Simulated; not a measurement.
# TmCuTe2 (P-3m1): single point with PBE

Aim: the single point of TmCuTe2 with PBE.

Everything below comes from runs of the program. Logs are shortened: lines on timing, memory, paths and dates and some standing lists are left out, and cuts for length are marked.

## Step 1: The crystal as given

It takes space group P-3m1 (No. 164, trigonal). The conventional cell has a = 4.218 Å, b = 4.218 Å, c = 6.643 Å, α = 90.00°, β = 90.00°, γ = 120.00°. Around Cu (site symmetry -3m) lie 6 Te at 2.86 Å. Te (site symmetry 3m) has 3 Cu at 2.86 Å and 3 Tm at 3.04 Å as nearest neighbours. Tm (site symmetry -3m) is surrounded by 6 Te at 3.04 Å and 2 Cu at 3.32 Å.

The cell comes from a database or a generator and needn't be the stable form of this composition.

## Step 2: Single point, PBE, collinear spin, ferromagnetic start

Contents of input.yaml:

```yaml
crystal:
  lattice:
    - [4.21823049, 0.0, 0.0]
    - [-2.10911524, 3.65309476, 0.0]
    - [0.0, 0.0, 6.64277]
  atoms:
    - { symbol: Cu, position: [0.0, 0.0, 0.5], spin: 2.1 }
    - { symbol: Te, position: [0.3333333333, 0.6666666667, 0.274006] }
    - { symbol: Te, position: [0.6666666667, 0.3333333333, 0.725994] }
    - { symbol: Tm, position: [0.0, 0.0, 0.0], spin: 3.5 }
hamiltonian:
  xc: pbe
  pseudopotentials: { kind: paw }
magnetization:
  spin_polarized: true
kpoints:
  mp_grid: { grid: [7, 7, 4] }
scf:
  occupations: { method: fermi_dirac, width: 0.05 }
output:
  forces: true
  stress: true
  eigenvalues: true
```

Potentials or basis: built-in PAW.

Launch:

```console
> dft run input.yaml --threads 2 --pin off --max-ram 5120MiB --backend cpu --events-out ev --progress --plain --runs-dir out
```

The log of the run:

```text
Warning: where an SCF of this run starts from atoms to list the orders of its open shells, Cu (site 0, from 0) starts with 1.00 μB on its 4s shell, in the place of the 2.10 μB that the deck gives it: its open shells can hold no more by Hund's first rule. To start from spheres of the given moment, type scf.initial_density.shell_occupations: []
Warning: where an SCF of this run starts from atoms to list the orders of its open shells, Tm (site 3, from 0) starts with 1.50 μB on its 4f shell and 0.50 μB on its 5d shell, in the place of the 3.50 μB that the deck gives it: its open shells can hold no more by Hund's first rule. To start from spheres of the given moment, type scf.initial_density.shell_occupations: []
Warning: RAYON_NUM_THREADS=2 ignored (pool sized by the plan → 2); use --threads N
Engine: dft, x86_64-unknown-linux-gnu
Pseudopotentials: kind: paw
Pseudopotential: Cu, paw, valence charge 19, recommended cutoff 420 eV (normal), Cu.paw
Pseudopotential: Te, paw, valence charge 16, recommended cutoff 420 eV (normal), Te.paw
Pseudopotential: Tm, paw, valence charge 23, recommended cutoff 420 eV (normal), Tm.paw
Functional definition: PBE
  parameter kappa = 0.804
  parameter beta = 0.06672455060314922
  exchange = pbe_x(kappa = kappa, mu = beta*pi^2/3)
  correlation = pbe_c(beta = beta)
Crystal: 4 atoms, lattice volume = 102.362 Å³
Basis set: ecut = 420 eV, 1973 PW (Γ), exchange–correlation on 60×60×90 points (8 copies of the dense FFT grid, shifted against one another)
Bands: 48, of which v1, the nominal top of the filled ones, is band 37 counted from 1 (36 counted from 0)
Symmetry: 12 space group operations
Space group: P-3m1 (ITA 164), of the structure as read, at distance tolerance 4.7e-5 Å
Magnetic group: BNS 164.85 (UNI 1315), of the structure as read, at distance tolerance 4.7e-5 Å
k-points: 28 of 196
Non-local potential: Cu, projectors of the file, l = 0: 3, l = 1: 2, l = 2: 3, l = 3: 1
Non-local potential: Te, projectors of the file, l = 0: 2, l = 1: 2, l = 2: 2, l = 3: 2
Non-local potential: Tm, projectors of the file, l = 0: 3, l = 1: 2, l = 2: 2, l = 3: 3
PAW form: soft (Blöchl's): semilocal exchange-correlation on the pseudo side does not see the compensation charge
PAW one-centre angular grid: Cu, 590 points (default); XC on 64 Gauss nodes
PAW one-centre angular grid: Te, 590 points (default); XC on 64 Gauss nodes
PAW one-centre angular grid: Tm, 590 points (default); XC on 64 Gauss nodes
Initial density: superposition of atomic densities (chi_scale 0.1, normalization cell, long waves kept (reshape's long-wave potential 0.05 eV rms))
Starting moments: Σ|m| = 5.6 μB on 2 of 4 sites
Initial wavefunctions: pseudopotential atomic-orbital guess
Functional: x = pbe(κ = 0.804, μ = 0.2195149727645171), c = pbe(β = 0.06672455060314922)
SCF iter   1: F=—  HF=-33519.548672 eV  |F-HF|=—  |Δ(HF+E_count)|=         —  Δρ=3.47e-1 (↑2.54e-1 ↓3.47e-1)  dr2=4.39e2  dr2_m=2.65e0  M=2.715 μB ∫|m|=2.761 μB  β_m=0.30  ethr=3.10e-3  ⟨swp⟩=6.7  Hψ=11935  notcnv=0  defer=1
Mixer restart at iter 1: flushing history
preconditioner: auto → Kerker (q_TF=auto, 2.585 Å⁻¹)  [metal: Δε(μ)=0.005 eV  Ē_g=7.813 eV  σ=0.050 eV  W_gap=0.03  n_scr=34 (ndim 8)  ℏωp=22.6 eV  f_vac=0.002  D(μ)=10.63/eV (n_scr^D=134)]
spin=Collinear: Kerker preconditioning applied to the charge; magnetization (m = ρ↑ − ρ↓) channel mixes plain (no charge-response kernel on spin).
SCF iter   2: F=—  HF=-33520.859885 eV  |F-HF|=—  |Δ(HF+E_count)|=    1.31e0  Δρ=1.57e-1 (↑1.31e-1 ↓1.57e-1)  dr2=4.27e1  dr2_m=2.55e-1  M=1.518 μB ∫|m|=1.529 μB  β_m=0.25  ethr=3.10e-3  ⟨swp⟩=4.9  Hψ=8599  notcnv=0  defer=85
[... 12 lines left out ...]
SCF iter  12: F=—  HF=-33499.621863 eV  |F-HF|=—  |Δ(HF+E_count)|=         —  Δρ=7.45e-3 (↑6.62e-3 ↓7.45e-3)  dr2=1.34e-1  dr2_m=8.19e-4  M=1.547 μB ∫|m|=1.551 μB  β_m=0.97  ethr=5.11e-6  ⟨swp⟩=3.0  Hψ=7154  notcnv=0  defer=172
Mixer restart at iter 12: flushing history
SCF iter  13: F=—  HF=-33499.879243 eV  |F-HF|=—  |Δ(HF+E_count)|=   2.57e-1  Δρ=2.62e-2 (↑2.50e-2 ↓2.62e-2)  dr2=1.78e0  dr2_m=4.33e-3  M=1.492 μB ∫|m|=1.498 μB  β_m=0.59  ethr=5.11e-6  ⟨swp⟩=4.9  Hψ=9256  notcnv=0  defer=172  recentre
SCF iter  14: F=—  HF=-33499.595783 eV  |F-HF|=—  |Δ(HF+E_count)|=   2.83e-1  Δρ=2.23e-3 (↑1.91e-3 ↓2.23e-3)  dr2=1.33e-2  dr2_m=9.98e-5  M=1.538 μB ∫|m|=1.542 μB  β_m=0.64  ethr=5.11e-6  ⟨swp⟩=4.2  Hψ=9115  notcnv=0  defer=172
SCF iter  15: F=—  HF=-33499.593768 eV  |F-HF|=—  |Δ(HF+E_count)|=   2.02e-3  Δρ=6.02e-4 (↑4.86e-4 ↓6.02e-4)  dr2=1.05e-3  dr2_m=7.41e-6  M=1.533 μB ∫|m|=1.537 μB  β_m=0.72  ethr=5.11e-6  ⟨swp⟩=2.0  Hψ=4917  notcnv=0  defer=172
SCF iter  16: F=—  HF=-33499.593852 eV  |F-HF|=—  |Δ(HF+E_count)|=   8.46e-5  Δρ=1.22e-4 (↑1.22e-4 ↓1.19e-4)  dr2=4.64e-5  dr2_m=9.09e-6  M=1.531 μB ∫|m|=1.535 μB  β_m=0.72  ethr=1.41e-6  ⟨swp⟩=2.0  Hψ=3687  notcnv=0  defer=172
SCF iter  17: F=—  HF=-33499.593859 eV  |F-HF|=—  |Δ(HF+E_count)|=   7.02e-6  Δρ=5.27e-4 (↑1.48e-4 ↓5.27e-4)  dr2=3.09e-4  dr2_m=3.59e-5  M=1.528 μB ∫|m|=1.532 μB  β_m=0.72  ethr=6.27e-8  ⟨swp⟩=3.0  Hψ=5884  notcnv=0  defer=172
SCF iter  18: F=—  HF=-33499.593927 eV  |F-HF|=—  |Δ(HF+E_count)|=   6.79e-5  Δρ=1.52e-4 (↑2.80e-5 ↓1.52e-4)  dr2=1.83e-5  dr2_m=5.14e-6  M=1.527 μB ∫|m|=1.531 μB  β_m=0.86  ethr=6.27e-8  ⟨swp⟩=3.0  Hψ=5136  notcnv=0  defer=172
SCF iter  19: F=—  HF=-33499.593961 eV  |F-HF|=—  |Δ(HF+E_count)|=   3.39e-5  Δρ=8.01e-5 (↑6.82e-5 ↓8.01e-5)  dr2=1.59e-5  dr2_m=1.62e-7  M=1.526 μB ∫|m|=1.530 μB  β_m=0.93  ethr=2.47e-8  ⟨swp⟩=2.8  Hψ=5059  notcnv=0  defer=172
SCF iter  20: F=—  HF=-33499.593962 eV  |F-HF|=—  |Δ(HF+E_count)|=   3.87e-7  Δρ=2.98e-5 (↑2.65e-5 ↓2.98e-5)  dr2=2.86e-6  dr2_m=2.97e-8  M=1.526 μB ∫|m|=1.529 μB  β_m=0.97  ethr=2.14e-8  ⟨swp⟩=2.0  Hψ=3415  notcnv=0  defer=172
SCF iter  21: F=—  HF=-33500.025352 eV  |F-HF|=—  |Δ(HF+E_count)|=         —  Δρ=7.11e-3 (↑5.28e-4 ↓7.11e-3)  dr2=6.83e-3  dr2_m=1.23e-2  M=1.536 μB ∫|m|=1.540 μB  β_m=1.00  ethr=3.87e-9  ⟨swp⟩=2.0  Hψ=4703  notcnv=0  defer=172
Mixer restart at iter 21: flushing history
SCF iter  22: F=—  HF=-33499.574344 eV  |F-HF|=—  |Δ(HF+E_count)|=   4.51e-1  Δρ=7.80e-4 (↑7.80e-4 ↓6.76e-4)  dr2=9.03e-4  dr2_m=6.05e-5  M=1.538 μB ∫|m|=1.542 μB  β_m=0.97  ethr=6.76e-5  ⟨swp⟩=2.3  Hψ=3651  notcnv=0  defer=172
SCF iter  23: F=—  HF=-33499.576411 eV  |F-HF|=—  |Δ(HF+E_count)|=   2.07e-3  Δρ=1.82e-3 (↑1.59e-3 ↓1.82e-3)  dr2=7.58e-3  dr2_m=2.17e-5  M=1.538 μB ∫|m|=1.543 μB  β_m=0.97  ethr=1.22e-6  ⟨swp⟩=2.8  Hψ=5754  notcnv=0  defer=172
SCF iter  24: F=—  HF=-33499.575167 eV  |F-HF|=—  |Δ(HF+E_count)|=   1.24e-3  Δρ=8.58e-4 (↑8.55e-4 ↓8.58e-4)  dr2=1.79e-3  dr2_m=8.13e-6  M=1.540 μB ∫|m|=1.544 μB  β_m=0.50  ethr=1.22e-6  ⟨swp⟩=2.8  Hψ=5442  notcnv=0  defer=172
SCF iter  25: F=—  HF=-33499.575084 eV  |F-HF|=—  |Δ(HF+E_count)|=   8.30e-5  Δρ=3.12e-4 (↑2.29e-4 ↓3.12e-4)  dr2=1.64e-4  dr2_m=6.48e-6  M=1.539 μB ∫|m|=1.544 μB  β_m=0.42  ethr=1.22e-6  ⟨swp⟩=2.0  Hψ=4779  notcnv=0  defer=172
SCF iter  26: F=—  HF=-33499.575209 eV  |F-HF|=—  |Δ(HF+E_count)|=         —  Δρ=2.57e-4 (↑1.04e-4 ↓2.57e-4)  dr2=7.65e-5  dr2_m=8.63e-6  M=1.541 μB ∫|m|=1.546 μB  ethr=2.22e-7  ⟨swp⟩=2.9  Hψ=4908  notcnv=0  defer=172
Mixer restart at iter 26: flushing history
SCF iter  27: F=—  HF=-33499.593961 eV  |F-HF|=—  |Δ(HF+E_count)|=         —  Δρ=8.14e-6 (↑4.97e-6 ↓8.14e-6)  dr2=8.40e-8  dr2_m=7.18e-9  M=1.525 μB ∫|m|=1.529 μB  β_m=0.67  ethr=3.87e-9  ⟨swp⟩=4.4  Hψ=8039  notcnv=0  defer=145
SCF iter  28: F=—  HF=-33499.593961 eV  |F-HF|=—  |Δ(HF+E_count)|=   3.85e-8  Δρ=6.50e-6 (↑4.36e-6 ↓6.50e-6)  dr2=8.33e-8  dr2_m=5.85e-9  M=1.525 μB ∫|m|=1.529 μB  β_m=0.70  ethr=1.14e-10  ⟨swp⟩=2.1  Hψ=5249  notcnv=0  defer=145
SCF iter  29: F=—  HF=-33499.593961 eV  |F-HF|=—  |Δ(HF+E_count)|=   2.80e-8  Δρ=8.20e-6 (↑7.18e-6 ↓8.20e-6)  dr2=1.37e-7  dr2_m=2.76e-9  M=1.525 μB ∫|m|=1.529 μB  β_m=0.60  ethr=1.13e-10  ⟨swp⟩=2.0  Hψ=4722  notcnv=0  defer=145
SCF iter  30: F=—  HF=-33499.593961 eV  |F-HF|=—  |Δ(HF+E_count)|=   1.21e-8  Δρ=3.85e-6 (↑1.78e-6 ↓3.85e-6)  dr2=2.56e-8  dr2_m=2.80e-9  M=1.525 μB ∫|m|=1.529 μB  β_m=0.78  ethr=1.13e-10  ⟨swp⟩=2.1  Hψ=4716  notcnv=0  defer=145
SCF iter  31: F=—  HF=-33499.593961 eV  |F-HF|=—  |Δ(HF+E_count)|=   1.26e-8  Δρ=3.04e-6 (↑2.66e-6 ↓3.04e-6)  dr2=1.95e-8  dr2_m=4.48e-11  M=1.525 μB ∫|m|=1.529 μB  β_m=0.61  ethr=3.46e-11  ⟨swp⟩=2.9  Hψ=5086  notcnv=0  defer=145
SCF iter  32: F=-33499.593961 eV  HF=-33499.593961 eV  |F-HF|=4.69e-8  |Δ(HF+E_count)|=   8.93e-9  Δρ=5.68e-6 (↑1.13e-6 ↓5.68e-6)  dr2=3.95e-8  dr2_m=6.98e-9  M=1.525 μB ∫|m|=1.529 μB  ethr=2.64e-11  ⟨swp⟩=9.4  Hψ=13842  notcnv=0
SCF 1 converged in 32 iterations: F = -33499.593961 eV  dr2 = 3.95e-8
SCF converged after 32 iterations
Magnetization: 1.5254 μB (37.7627 up, 36.2373 down)
Absolute magnetization: 1.5272 μB (∫|ρ↑−ρ↓|, with the PAW one-centre terms)
Spin contamination: 0.0542 ħ² per cell (⟨S²⟩ above its minimum at these occupations)
Per-site moments (μB) at R_I (Å): [(0.013532773581227219, 1.1801275461090943), (0.017827765442520627, 1.1801275461090943), (0.017827765442521203, 1.1801275461090943), (1.4414848265227727, 1.2541719315561604)]
Free energy (F): -33499.593961 eV
Harris-Foulkes:  -33499.593961 eV  (|F-HF|=4.69e-8)
Internal energy: -33499.503481 eV  (E = F + TS)
E sigma→0 (E₀):  -33499.548721 eV
Entropy (-TS):   -0.090480 eV (-22.620 meV/atom)
Fermi energy:    11.239478 eV
--- Per-component energies (eV) ---
  E_band       = -879.842340
  E_kinetic    = 1019.169077
  E_local      = -13568.500073  (includes V_loc(G=0)·N_el)
  E_nonlocal   = 1258.415454
  E_hartree    = 6398.346734
  E_xc         = -505.907051
  E_vxc        = -521.513029  (∫ρ·V_xc dr)
  E_paw        = -18552.933258  (= ΣΔE_a)
  E_vpaw       = -1864.116267  (= ΣTr[D̂ρ^β])
  E_aug_tail   = -0.000133  (compensation charges beyond the density's cutoff)
  E_ewald      = -9548.094232
  E_smearing   = -0.090480  (= −TS)
  E_closure    = 0.000000  (closes the sum)
  Σ components = -33499.593961   (vs F -33499.593961, Δ=0.00e0)
--- Forces (eV/Å), atoms counted from 1 ---
  atom   1  Cu     0.00000000     0.00000000     0.00000000
  atom   2  Te     0.00000000    -0.00000000     0.31868950
  atom   3  Te    -0.00000000     0.00000000    -0.31868950
  atom   4  Tm     0.00000000     0.00000000     0.00000000
  max |Σ_I F_I| component: 5.55e-17 eV/Å
--- Stress (GPa, compression-positive) ---
        0.689583       0.000000      -0.000000
        0.000000       0.689583      -0.000000
       -0.000000      -0.000000       1.851626
  P = ⅓ Tr σ = 1.0769 GPa (10.769 kbar)
--- Band table (eV; the first three rows and the last of 56) ---
  k-point 0 ↑: bands = ["-100.6012", "-57.9994", "-57.9994", "-57.9986", "-39.1114", "-25.0767", "-25.0767", "-25.0738", "-25.0738", "-25.0675", "-25.0675", "-25.0673", "-25.0673", "-25.0632", "-25.0628", "-12.3505", "-12.2604", "-12.2604", "-0.6976", "0.8042", "6.1216", "8.2715", "8.2715", "9.0552", "9.1429", "9.1429", "9.3431", "9.3431", "9.4837", "9.8218", "9.9161", "9.9161", "9.9815", "10.5647", "10.5647", "11.0680", "11.0680", "11.5095", "13.5478", "14.3145", "14.3832", "14.3832", "14.5477", "15.9176", "15.9176", "16.6396", "16.6396", "19.0507"]
  k-point 1 ↑: bands = ["-100.6012", "-57.9994", "-57.9994", "-57.9986", "-39.1114", "-25.0770", "-25.0770", "-25.0735", "-25.0735", "-25.0678", "-25.0678", "-25.0670", "-25.0670", "-25.0632", "-25.0629", "-12.3510", "-12.2604", "-12.2604", "-0.5380", "0.5260", "6.6723", "8.3346", "8.3346", "9.0506", "9.1444", "9.1444", "9.3748", "9.3748", "9.4295", "9.7102", "9.9170", "9.9170", "9.9815", "10.1272", "10.1272", "10.5023", "11.4556", "11.4556", "13.4935", "14.1105", "14.1105", "14.5836", "15.7494", "16.0302", "16.0302", "17.3837", "17.3837", "18.0041"]
  k-point 2 ↑: bands = ["-100.6012", "-57.9994", "-57.9994", "-57.9986", "-39.1114", "-25.0771", "-25.0771", "-25.0733", "-25.0733", "-25.0680", "-25.0680", "-25.0669", "-25.0669", "-25.0632", "-25.0629", "-12.3516", "-12.2605", "-12.2605", "-0.2215", "0.1019", "7.7087", "8.4072", "8.4072", "8.4079", "9.1458", "9.1458", "9.2320", "9.4513", "9.4513", "9.5655", "9.7800", "9.7800", "9.9281", "9.9281", "9.9815", "10.1277", "11.7007", "11.7007", "13.2701", "13.8495", "13.8495", "15.0309", "16.3902", "16.3902", "17.1934", "17.2718", "18.2390", "18.2390"]
  k-point 27 ↓: bands = ["-100.5841", "-57.9835", "-57.9834", "-57.9807", "-38.4936", "-25.0733", "-25.0718", "-25.0715", "-25.0690", "-25.0638", "-25.0631", "-25.0628", "-25.0625", "-25.0578", "-25.0577", "-11.9242", "-11.8963", "-11.8841", "0.6320", "0.8015", "6.8455", "7.1698", "7.6537", "8.0277", "8.6016", "8.6855", "9.2079", "9.3534", "9.4463", "10.5158", "10.5412", "10.6432", "10.6554", "10.7514", "10.9023", "11.2106", "11.2138", "11.2296", "14.0791", "14.1239", "15.1489", "15.3154", "16.4400", "17.5595", "17.7533", "18.0160", "18.3993", "19.0127"]
```

Wall time 64 s (2 threads of Intel Xeon Platinum 8259CL at 2.50GHz (Skylake/Cascade Lake), shared host); peak memory 0.61 GiB.

Results:

* Free energy: -33499.5940 eV
* Pressure: 1.1 GPa
* Band gap on the k mesh: none (metal or under the smearing width)
* Net moment: 1.53 μB per cell
* Absolute moment: 1.53 μB per cell
* Site moments: Cu +0.01; Te +0.02; Tm +1.44 μB

Caveat: the magnetic or orbital state may not be the lowest; spin-orbit coupling is left out, which moves the levels of the heavy elements; a cell with one magnetic atom can't hold antiferromagnetic order, which such compounds often take; without U or exact exchange the f levels are misplaced, which can close gaps and shift moments and volumes. The state reached can hang on the start; a lower one may exist.
